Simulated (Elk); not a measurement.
# MnSe: near-edge spectrum at the Mn L2,3 edge

```
Mn Se
1.0
     0.00000    2.72400    2.72400
     2.72400    0.00000    2.72400
     2.72400    2.72400    0.00000
Mn Se
1 1
Direct
  0.00000 0.00000 0.00000
  0.50000 0.50000 0.50000
```

Atoms are numbered in the order listed.

The conventional cell has a = 5.448 Å, b = 5.448 Å, c = 5.448 Å, α = 90.00°, β = 90.00°, γ = 90.00°. Mn (atom 1) has 6 Se at 2.72 Å as nearest neighbours. Se (atom 2) is surrounded by 6 Mn at 2.72 Å.

The cell is COD entry 9008676, as deposited and not checked against the literature; nothing was relaxed. It is an old determination, and later ones may differ.

Runs of this kind can end on a higher state of the open shell or of the magnetic order, so this needn't be the ground state of the method.

Theory: Elk 11.2.3 with local patches, DFT, PBE, all-electron APW+lo, Dirac cores, scalar-relativistic bands with second-variational spin-orbit coupling.

Sampling and basis: a Γ-centred 9×9×9 k mesh, Fermi–Dirac smearing of 0.272 eV, R·Kmax = 8 on the mean sphere radius, lmax = 10, spin-polarised from start moments Mn1 up, magnetisation along z, ending with a spin moment of 4.49 μB in the cell; no run of a second program bears this one out, and levels, gaps and moments can depend on Elk's basis and start; second-variational spin–orbit splittings of p shells run somewhat low.

The Mn 2p shell is put among the bands by a local orbital, and Im ε is summed over dipole transitions between independent particles: no core hole and no many-body shifts, Lorentzian width 0.27 eV, then smoothed by a Gaussian of σ = 0.45 eV. The mean is that of the xx, yy and zz components. Energies count from the threshold (the core level to the lowest empty state), 619 eV on the Kohn–Sham scale; measured edges lie higher. Transitions from the deeper spin–orbit partner start 10.8 eV higher, and overlap the range shown. Heights depend on the basis, and the smearing of the occupations adds weight just under the threshold. Peak positions grow less certain, by 1 to 2 eV, past some 12 eV over an onset, and fine ripples come from the finite k mesh.

Intensity scaled to 100 at the maximum of the mean:

```
E − threshold (eV)  mean  E ∥ x  E ∥ y  E ∥ z
              -1.4     3      3      3      3
              -0.8     6      6      6      6
              -0.2    16     16     16     17
               0.5    46     45     45     46
               1.1    89     89     89     88
               1.7    97     99     99     93
               2.4    64     64     64     65
               3.0    32     30     30     34
               3.6    15     15     15     16
               4.2    10     10     10     10
               4.9     8      8      8      8
               5.5     7      7      7      7
               6.1     8      8      8      8
               6.7    11     11     11     11
               7.4    12     12     12     12
               8.0    11     11     11     11
               8.6     9      9      9      9
               9.3     8      8      8      9
               9.9     9      8      8      9
              10.5    12     12     12     13
              11.1    25     25     25     25
              11.8    43     43     43     42
              12.4    45     47     47     43
              13.0    31     31     31     29
              13.6    19     18     18     20
              14.3    13     12     12     14
              14.9    11     11     11     11
              15.5    10     10     10     10
              16.2    11     11     11     11
              16.8    12     12     12     12
              17.4    13     13     13     13
```

Q: List the distinct peaks of the mean spectrum (prominence of 5 units or more within this range), on the full energy grid.

A: 1.6 eV (100), 12.1 eV (47).

The Elk run behind this (2 atoms in its input) took 11 min of wall time on one thread (processor not recorded).
